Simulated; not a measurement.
## Relativistic treatment of YTl

```
Y Tl
1.0
     3.75100    0.00000    0.00000
     0.00000    3.75100    0.00000
     0.00000    0.00000    3.75100
Y Tl
1 1
Cartesian
  1.8755 1.8755 1.8755
  0.0000 0.0000 0.0000
```

Atom numbers follow the list: Y1, Tl2.

The cell is COD entry 1527195, as deposited and not checked against the literature; nothing was relaxed.

One fixed cell is solved with PBE by frozen-core PAW under different relativistic treatments. Pressure is positive in compression.

The runs use a Γ-centred 11×11×11 k mesh, Fermi–Dirac smearing of 0.08 eV, cutoff 420 eV, no spin polarisation.

**Question.** One of the runs gave P (GPa) = 1.76, lowest level at Γ above −25 eV, from the valence-band top or, without a gap, the Fermi level (eV) = -24.00. Which setting was it?
A. with spin–orbit coupling
B. scalar-relativistic

**Answer.** A. The full set:
```json
{"setting": "scalar-relativistic", "P (GPa)": "2.41", "lowest level at Γ above −25 eV, from the valence-band top or, without a gap, the Fermi level (eV)": "-22.98"}
{"setting": "with spin–orbit coupling", "P (GPa)": "1.76", "lowest level at Γ above −25 eV, from the valence-band top or, without a gap, the Fermi level (eV)": "-24.00"}
```

Of two timed runs behind this (inputs of 2 atoms), the shorter needed 12 s of wall time and the longer 28 s, on one thread of Arm Neoverse V2 (where recorded). Launch command of the longer: `dft run input.yaml --threads 1 --pin off --max-ram 2048MiB --backend cpu --events-out ev --progress --plain --runs-dir out`. Some hosts were shared, so the times are rough. The program was a development build.
